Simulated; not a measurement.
**CuS: do the settings matter for the field gradients?**

Cell: an entry of the Crystallography Open Database (COD), atoms as given.

Space group Cmcm (No. 63); a = 3.7630, b = 6.5680, c = 16.2250 Å.

```
site  Wyckoff  site symmetry       x       y       z
 Cu1       4c            m2m  0.5000  0.8623  0.2500
 Cu3       8f            m..  0.5000  0.8372  0.6070
  S7       4c            m2m  0.5000  0.8068  0.7500
  S9       8f            m..  0.5000  0.5008  0.5627
```

One atom of each set is listed; the run and its k-mesh use a cell of 12 atoms with edges of 3.78, 3.78, 16.23 Å.

Reference run. All values are calculated (DFT, PBE, plane waves and PAW, scalar-relativistic, collinear spin, 420 eV cutoff, Γ-centred 14×14×3 k-points, Fermi–Dirac smearing 0.05 eV), not measured. Start moments as typed (μB): 1 on each Cu, none on the rest.

**Question.** The input is changed as follows: `hamiltonian.dispersion`: not typed → d3bj; `scf.n_extra_bands`: not typed → 4. What happens to V_zz (10²¹ V/m²) and η?

**Answer.** 

```csv
site,V_zz reference,η reference,V_zz changed,η changed
Cu1,4.54,0.04,4.54,0.04
Cu3,-0.66,0.82,-0.66,0.82
S7,1.09,0.20,1.09,0.20
S9,18.48,0.02,18.48,0.02
```

All printed values agree. The dispersion term itself leaves the density as it is. SCF iterations: 18 and 18. New warnings: moment headroom below auto.

On the reference run: At this cell the principal stresses reach 6 GPa in size with PBE, which can matter for small gradients. The largest force is 1.0 eV/Å, so the atoms aren't at the calculated equilibrium and relaxing them would move these values. With no gap above 0.1 eV, as in a metal, the gradients can converge slowly in k. The start moments die out, and the run ends without spin.

Timing: of two timed runs behind this (inputs of 12 atoms), the shorter took 77 s of wall time and the longer 92 s, on 4 threads of Intel Xeon Platinum 8375C (Ice Lake). Launch command: `dft run input.yaml --threads 4 --pin off --max-ram 10240MiB --backend cpu --events-out ev --progress --plain --runs-dir out`. The hosts were shared with other jobs. The program was a development build.
